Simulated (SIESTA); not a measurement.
# TaRu under changes of volume

One of the cells (16.509 Å³/atom); the others are scaled copies at fixed shape and fractional positions:

```
CELL_PARAMETERS angstrom
3.20811 0.00000 0.00000
0.00000 3.20811 0.00000
0.00000 0.00000 3.20811
ATOMIC_POSITIONS crystal
Ta 0.50000 0.50000 0.50000
Ru 0.00000 0.00000 0.00000
```

| Property | Result |
| --- | --- |
| Program | SIESTA 5.4.2 |
| Functional | PBEsol |
| Potentials or basis | PseudoDojo 0.4 standard (PBEsol files) |
| Basis | DZP (energy shift 0.003 Ry; two zetas on semicore shells) |
| Grid cutoff | 800 Ry |
| Energy shift | 0.003 Ry |
| k mesh | 8 × 8 × 8 |
| Occupations | fermi-dirac, width 0.05 eV |
| Spin | no spin polarisation |

```csv
volume (Å³/atom),energy over the lowest point (meV/atom),pressure (GPa)
15.214,?,?
15.538,0.00,1.4
15.861,3.19,-4.3
16.509,40.95,-13.8
16.833,73.13,-17.8
17.156,113.09,-21.5
```

Problem. What does the run at 15.214 Å³/atom give?

Solution. Energy over the lowest point 8.67 meV/atom; pressure 7.5 GPa.

Worked out: A Birch-Murnaghan fit of order 3 (a polynomial in V^(-2/3)) to the other rows has its minimum at 15.61 Å³/atom with B0 = V·E''(V) = 280 GPa and B' = 4.4. It gives 8.81 meV/atom at 15.214 Å³/atom, against the run's 8.67, and -dE/dV = 7.6 GPa, against 7.5.

Energies are extrapolated to zero smearing.

Caveats: short orbitals over semicore shells can move pressures by several GPa; the basis of atomic orbitals isn't converged, which shifts pressures, moduli and gaps.

Run times: 6 timed runs behind this (PBEsol single point; inputs of 2 atoms) took 69 to 81 s of wall time each (median 72 s), on one thread of Arm Neoverse V2. Launch command of the longest: `siesta TaRu.fdf > TaRu.out 2>&1`. The hosts were shared with other jobs.
